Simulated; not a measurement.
**CuO (Tenorite): equation of state with revPBE+D3(BJ)**

CuO (Tenorite):

```xyz
4
Lattice="2.3418 -1.7113 0.0000 2.3418 1.7113 0.0000 -0.8500 0.0000 5.0579" Properties=species:S:1:pos:R:3 pbc="T T T"
Cu    0.7459   -0.8557    2.5289
Cu    1.1709    0.8557    0.0000
O     1.7043    0.2793    3.7934
O     2.1293   -0.2793    1.2645
```

```yaml
Program: an electronic-structure code
Task: equation of state
Functional: revPBE
Dispersion: D3(BJ)
Potentials_or_basis: built-in PAW
Cutoff: 420 eV
Density_cutoff: 1680 eV
k_mesh: 10 × 10 × 5
Occupations: fermi-dirac, width 0.05 eV
Spin: no spin polarisation
```

```yaml
Equilibrium_volume: 10.19 Å³/atom
Bulk_modulus_at_fixed_shape_and_positions: 170 GPa
Pressure_derivative_of_the_bulk_modulus: 4.7
```

Energy against volume, from the lowest point:
```tsv
volume (Å³/atom)	energy (meV/atom)
9.527	25.68
9.730	11.77
9.932	3.42
10.135	0.00
10.338	0.99
10.540	5.92
10.743	14.35
```

All runs of the series together: 100 s on 2 threads of Intel(R) Xeon(R) Processor @ 2.50GHz (Skylake/Cascade Lake) (shared host).

Caveat: the potentials were made for another functional, which shifts forces and pressure; the cell was scaled at fixed shape and fractional positions, which overstates the stiffness of a crystal with free parameters, most of all of layers and chains; the run has no spin polarisation.
